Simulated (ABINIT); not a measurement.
Crystal: TaP.

```xyz
4
Lattice="-1.6625 1.6625 5.7007 1.6625 -1.6625 5.7007 1.6625 1.6625 -5.7007" Properties=species:S:1:pos:R:3 pbc="T T T"
Ta    0.0000    0.0000    8.5463
Ta    1.6625    0.0000    5.6960
P     0.0000    0.0000    1.8974
P     0.0000    1.6625    4.7477
```

The cell is a database's computed one.

```yaml
Program: ABINIT 10.8.3 (patched build)
Task: relaxation of cell and atoms
Functional: PBEsol
Potentials_or_basis: JTH PAW PBE v2.0
Cutoff: 544 eV
k_mesh: 8 × 8 × 8
Occupations: fermi-dirac, width 0.05 eV
Spin: no spin polarisation
```

At the start: pressure -3.6 GPa; volume 15.76 Å³/atom.

Task: How do energy, volume and symmetry change on relaxing?

Result: Over 7 steps the energy falls by 3.2 meV/atom and the volume is 15.48 Å³/atom (-1.7 %); space group I4_1md (No. 109, to 0.05 Å).

The path:
```csv
step,energy change (eV),largest force (eV/Å),pressure (GPa),volume (Å³)
1,0.0000,0.0165,-3.65,63.02
2,-0.0109,0.0181,-1.30,62.32
3,-0.0126,0.0190,0.04,61.94
4,-0.0127,0.0181,0.05,61.93
5,-0.0129,0.0095,0.01,61.92
6,-0.0129,0.0065,0.00,61.93
7,-0.0129,0.0000,0.00,61.93
```

Final structure:
```
CELL_PARAMETERS angstrom
-1.65520 1.65520 5.65086
1.65520 -1.65520 5.65086
1.65520 1.65520 -5.65086
ATOMIC_POSITIONS crystal
Ta 0.74940 0.74940 0.00000
Ta 0.49940 0.99940 0.50000
P 0.16660 0.16660 0.00000
P 0.91660 0.41660 0.50000
```

Caveat: the PAW data sets were made with another functional, which shifts forces and pressure a little.

The PBEsol cell relaxation behind this (4 atoms in its input) took 22 min (wall time) on one thread of Arm Neoverse V2. Command: `abinit run.abi > log 2>&1`. The host was shared with other jobs.
